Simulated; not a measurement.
Space group P-31m (No. 162). a = 5.114 Å, b = 5.114 Å, c = 4.749 Å, α = 90.00°, β = 90.00°, γ = 120.00°
```tsv
atom	site	symmetry	x	y	z
Ti	6k	..m	0.3312	0.0000	0.2602
O	1a	-3.m	0.0000	0.0000	0.0000
```

Equation of state of this Ti6O structure (not necessarily the ground state), with shape and atoms relaxed at each volume where symmetry leaves them free. It has no gap at any of these volumes. The calculation used DFT PBE, scalar-relativistic, plane waves, PAW.

Settings: cutoff 420 eV, Γ-centred mesh 12×12×8 on the computed 7-atom cell, Gaussian smearing of 0.10 eV; no spin polarisation.

```tsv
V (Å³/atom)	E − E(largest V) (meV/atom)	P (GPa)
13.524	57.56	21.66
13.985	5.11	15.00
14.446	-29.53	9.26
14.907	-48.77	4.29
15.368	-54.70	-0.01
15.829	-49.13	-3.71
16.290	-33.67	-6.90
16.905	0.00	-10.47
```

Question: Fit a third-order Birch–Murnaghan equation, E = E0 + (9V0B0/16)·[(x − 1)³B0' + (x − 1)²(6 − 4x)] with x = (V0/V)^(2/3), to E(V).

Answer: V0 = 15.37 Å³/atom, B0 = 133 GPa, B0' = 3.9.

Spin polarisation was left out, and a magnetic state may lie lower.

It was relaxed from a cell as deposited in COD.

One of the runs behind this, the PBE cell relaxation (7 atoms in its input), needed 49 s of wall time on one thread of AMD EPYC 9R45 (Zen 5), with a peak memory of 0.79 GiB. The host was shared with other jobs. The program was a development build.
